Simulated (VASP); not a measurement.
YSb:

```xyz
2
Lattice="0.0000 3.0950 3.0950 3.0950 0.0000 3.0950 3.0950 3.0950 0.0000" Properties=species:S:1:pos:R:3 pbc="T T T"
Sb    0.0000    0.0000    0.0000
Y     3.0950    3.0950    3.0950
```

| Item | Value |
| --- | --- |
| Program | VASP 6.6.1 |
| Task | relaxation of cell and atoms |
| Functional | PBE |
| Dispersion | TS |
| Potentials or basis | VASP PAW PBE potentials, release 64 (Sb, Y_sv) |
| Cutoff | 600 eV |
| k mesh | 8 × 8 × 8 |
| Occupations | fermi-dirac, width 0.05 eV |
| Spin | no spin polarisation |

At the start: pressure -1.2 GPa; volume 29.65 Å³/atom.

Where does the relaxation end?

Over 4 steps the energy falls by 2.0 meV/atom and the volume is 29.05 Å³/atom (-2.0 %); space group Fm-3m (No. 225, to 0.05 Å).

The path:
| step | energy change (eV) | largest force (eV/Å) | pressure (GPa) | volume (Å³) |
| --- | --- | --- | --- | --- |
| 1 | 0.0000 | 0.0000 | -1.20 | 59.29 |
| 2 | -0.0023 | 0.0000 | 0.70 | 57.42 |
| 3 | -0.0040 | 0.0000 | -0.08 | 58.19 |
| 4 | -0.0040 | 0.0000 | 0.01 | 58.11 |

Final structure:
```cif
data_structure
_symmetry_space_group_name_H-M 'P 1'
_symmetry_Int_Tables_number 1
_cell_length_a 4.3475
_cell_length_b 4.3475
_cell_length_c 4.3475
_cell_angle_alpha 60.000
_cell_angle_beta 60.000
_cell_angle_gamma 60.000
_cell_volume 58.11
loop_
_atom_site_label
_atom_site_type_symbol
_atom_site_fract_x
_atom_site_fract_y
_atom_site_fract_z
_atom_site_occupancy
Sb1 Sb 0.00000 0.00000 0.00000 1
Y1 Y 0.50000 0.50000 0.50000 1
```

Caveat: atom-pairwise D2, TS and ULG terms overbind metals; pairwise dispersion overbinds metals, which lowers pressure and volume.

The VASP run behind this (2 atoms in its input) took 2.8 min of wall time on one MPI rank of Intel Xeon Platinum 8259CL (Skylake/Cascade Lake). Command: `mpirun -np 1 vasp_std > vasp.out`. The host was shared with other jobs, which can slow a run.
